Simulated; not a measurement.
Set up this calculation, as the native input.

```yaml
Task: single point
Functional: PBE
Potentials_or_basis: built-in PAW
Cutoff: "420 eV (not typed: the program's choice for these potentials)"
k_mesh: 7 × 7 × 7
Occupations: fermi-dirac, width 0.05 eV
Spin: no spin polarisation
```

AgPt3:

```
Pt Ag
1.0
     3.90000    0.00000    0.00000
     0.00000    3.90000    0.00000
     0.00000    0.00000    3.90000
Pt Ag
3 1
Direct
  0.49508 0.49779 0.99349
  0.50347 0.99422 0.50772
  0.00295 0.49218 0.50020
  0.99047 0.99869 0.99273
```

The cell isn't the ideal one: atoms moved at random, drawn with an rms of 0.05 Å.

These files were run (other wordings do the same):

input.yaml

```yaml
crystal:
  lattice:
    - [3.9, 0.0, 0.0]
    - [0.0, 3.9, 0.0]
    - [0.0, 0.0, 3.9]
  atoms:
    - { symbol: Pt, position: [0.49508, 0.497794, -0.006505] }
    - { symbol: Pt, position: [0.503467, -0.005784, 0.507723] }
    - { symbol: Pt, position: [0.002952, 0.49218, 0.500196] }
    - { symbol: Ag, position: [-0.009533, -0.001312, -0.007274] }
hamiltonian:
  xc: pbe
  pseudopotentials: { kind: paw }
kpoints:
  mp_grid: { grid: [7, 7, 7] }
scf:
  occupations: { method: fermi_dirac, width: 0.05 }
output:
  forces: true
  stress: true
  eigenvalues: true
```

Potentials or basis: built-in PAW.

Run with:

```sh
$ dft run input.yaml --threads 2 --pin off --max-ram 5120MiB --backend cpu --events-out ev --progress --plain --runs-dir out
```

It gave:

```json
{
 "Pressure": "19.2 GPa",
 "Largest force": "0.911 eV/Å",
 "Band gap on the k mesh": "none (metal or under the smearing width)"
}
```

Wall time 14 s on 2 threads of Arm Neoverse V2 (shared host), peak memory 0.54 GiB.
